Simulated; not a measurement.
Crystal: NbRu.

```xyz
2
Lattice="3.1840 0.0000 0.0000 0.0000 3.1840 0.0000 0.0000 0.0000 3.1840" Properties=species:S:1:pos:R:3 pbc="T T T"
Ru    1.5920    1.5920    1.5920
Nb    0.0000    0.0000    0.0000
```

Base run:

| Property | Result |
| --- | --- |
| Program | unnamed code |
| Functional | RPBE |
| Potentials or basis | built-in PAW |
| Cutoff | 420 eV (not typed: the program's choice for these potentials) |
| k mesh | 8 × 8 × 8 |
| Occupations | fermi-dirac, width 0.05 eV |
| Spin | no spin polarisation |

Its results: band gap on the k mesh none (metal or under the smearing width); pressure 1.4 GPa.

Question: The run is repeated on the same cell with these changes: functional from RPBE to revPBE. What comes out?

Answer: Band gap on the k mesh none (metal or under the smearing width); pressure 0.4 GPa.

Caveats: the PAW data sets come from PBE, with cores solved anew for the run's functional, which leaves a small shift of forces and pressure.

Wall times with 2 atoms in the input: revPBE band structure, 0.89 s; RPBE band structure, 1.1 s. They ran on 2 threads of Intel Xeon 6975P-C (Granite Rapids). This isn't a like-for-like benchmark. The hosts were shared, so the times are rough. The program was a development build.
